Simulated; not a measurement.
Input and command of a plane-wave DFT calculation:

```yaml
crystal:
  lattice:
    - [3.2631204339, 0.0, 0.0]
    - [0.0, 3.2631204339, 0.0]
    - [0.0, 0.0, 3.2631204339]
  atoms:
    - { symbol: "Y", position: [0.5, 0.5, 0.5] }
    - { symbol: Au, position: [0.0, 0.0, 0.0] }
basis:
  ecutwfc: 500
kpoints:
  mp_grid: { grid: [14, 14, 14] }
hamiltonian:
  xc: r2scan
scf:
  occupations: { method: gaussian, width: 0.1 }
output:
  forces: true
  stress: true
  eigenvalues: true
relax:
  adjacent_minimum: "off"
  f_tol: 0.008
  max_steps: 50
  cell: { stress_tol: 0.08, p_target: 60.0 }
```

```bash
dft run input.yaml --threads 1 --pin off --max-ram 2560MiB --backend cpu --events-out ev --progress --plain --runs-dir out
```

Processor: Arm Neoverse V2, 1 thread, on a host shared with other jobs.

Task: How long does it run, and how much memory does it take?

Result: About 44 s on 1 thread of Arm Neoverse V2 (shared host), peak memory 0.44 GiB. It solves 19 bands at 120 k points (the mesh reduced by symmetry) with about 847 plane waves (on the last cell), in 34 SCF iterations over 5 ionic steps.
